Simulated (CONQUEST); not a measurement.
**TaS2: equation of state with PBE**

TaS2:

```
CELL_PARAMETERS angstrom
3.35000 0.00000 0.00000
0.00000 5.80237 0.00000
0.00000 0.00000 5.86000
ATOMIC_POSITIONS crystal
Ta 0.00000 0.00000 0.00000
Ta 0.50000 0.50000 0.00000
S 0.00000 0.33333 0.25000
S 0.50000 0.83333 0.25000
S 0.00000 0.66667 0.75000
S 0.50000 0.16667 0.75000
```

* Program: CONQUEST 1.3
* Task: equation of state
* Functional: PBE
* Potentials or basis: PseudoDojo NC PBE, SZ, grid of 32 × 60 × 60 points
* k mesh: 8 × 5 × 5
* Occupations: fermi-dirac, width 0.05 eV
* Spin: no spin polarisation
* Solver: diagonalisation
* SCF tolerance: 1e-06

```yaml
Equilibrium_volume: "21.60 Å³/atom (rough: see the caveat)"
Bulk_modulus_at_fixed_shape_and_positions: 110 GPa (rough)
```

Energy against volume, from the lowest point:
```tsv
volume (Å³/atom)	energy (meV/atom)
17.845	278.85
18.225	207.90
18.605	148.09
18.984	98.22
19.364	57.64
19.744	25.09
20.123	0.00
```

All runs of the series together: 85 s on 1 thread of AMD EPYC 9B45 (Zen 5) (shared host).

Caveat: the minimum lies near or beyond the end of the volumes run; the atomic basis is small; the cell was scaled at fixed shape and fractional positions, which overstates the stiffness of a crystal with free parameters, most of all of layers and chains; this functional lacks dispersion, which binds the layers, so the pressure and a relaxed spacing across them are unreliable; the basis of atomic orbitals isn't converged, which shifts pressures, moduli and gaps. The run has no spin-orbit coupling, so splittings on Ta are missing.
